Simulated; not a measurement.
## PtPb: how the free axis answers a strain

PtPb, P6_3/mmc, a = 3.743 Å, c = 7.266 Å. The structure is a COD entry; whether it is the stable form wasn't checked. The program: PBEsol, PAW, 420 eV, Γ-centred 18×18×8 mesh on 4 atoms, Gaussian smearing 0.10 eV; no spin polarisation. Series: uniaxial strain along c, with a, b and atoms relaxed; x is the strain in per cent. y is the change of a in per cent of 3.743 Å.

| x (%) | y (%) |
| --- | --- |
| -4.0 | ? |
| -2.0 | 1.07 |
| 0.0 | 0.00 |
| 2.0 | -1.14 |
| 4.0 | -2.27 |

Question: Fit y = c1 x + c2 x² to the other rows, say what c1 measures, and predict the missing y.

Answer: Least squares on the rows shown. y = −0.5489 x − 0.005114 x². So −c1 = 0.549 is Poisson's ratio for this pair of axes, over the isotropic limit of 0.5, which a direction in an anisotropic crystal may pass. At x = -4.0 the fit asked for gives 2.11 %. The run gave 2.23 %, so the fit is 0.12 % too low, 2.7 % of the span of the series, against an rms of 0.01 % on the fitted rows. The row lies outside the fitted range. With a term in x³ added, a fit to the same known rows (none to spare) predicts 1.99 %, further off still.

Spin–orbit coupling is left out, which can shift energies with elements as heavy as these.

Cost: 5 runs of about 28 core-minutes in all, on Arm Neoverse V1 (shared hosts).